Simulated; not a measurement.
YIn₃, DFT, PBEsol, all-electron LAPW, scalar-relativistic, run on 1 thread of Arm Neoverse V2 on a shared host.

The cell is COD entry 1539399, as deposited and not checked against the literature; nothing was relaxed. The listed cell was then made from it by scaling, straining or moving an atom.

Command: `dft run input.yaml --threads 1 --pin off --max-ram 4096MiB --backend cpu --events-out ev --progress --plain --runs-dir out`

```yaml
crystal:
  lattice:
    - [4.508, 0.0, 0.0]
    - [0.0, 4.508, 0.0]
    - [0.0, 0.0, 4.6]
  atoms:
    - { symbol: "Y", position: [0.0, 0.0, 0.0] }
    - { symbol: In, position: [0.0, 0.5, 0.5] }
    - { symbol: In, position: [0.5, 0.0, 0.5] }
    - { symbol: In, position: [0.5, 0.5, 0.0] }
kpoints:
  mp_grid: { grid: [8, 8, 8] }
  band_path:
    path:
      - [0.0, 0.0, 0.0]
      - [0.0, 0.5, 0.0]
      - [0.5, 0.5, 0.0]
      - [0.0, 0.0, 0.0]
      - [0.0, 0.0, 0.5]
      - [0.0, 0.5, 0.5]
      - [0.5, 0.5, 0.5]
      - [0.0, 0.0, 0.5]
      - [0.0, 0.5, 0.0]
    npoints: 5
scf:
  occupations: { method: fermi_dirac, width: 0.08 }
hamiltonian:
  xc: pbesol
  pseudopotentials: { kind: all_electron, lapw: { basis_error: 0.001 } }
output:
  forces: true
  stress: true
  eigenvalues: true
```

**Question.** How large is the problem that the program sets up?

**Answer.** 75 irreducible k-points, 539 plane waves at Γ, 54 bands.

**Question.** Estimate the wall time and the peak memory.

**Answer.** 85 s of wall time for 11 SCF iterations, with a peak of 0.71 GiB. Times on shared machines scatter by tens of per cent.
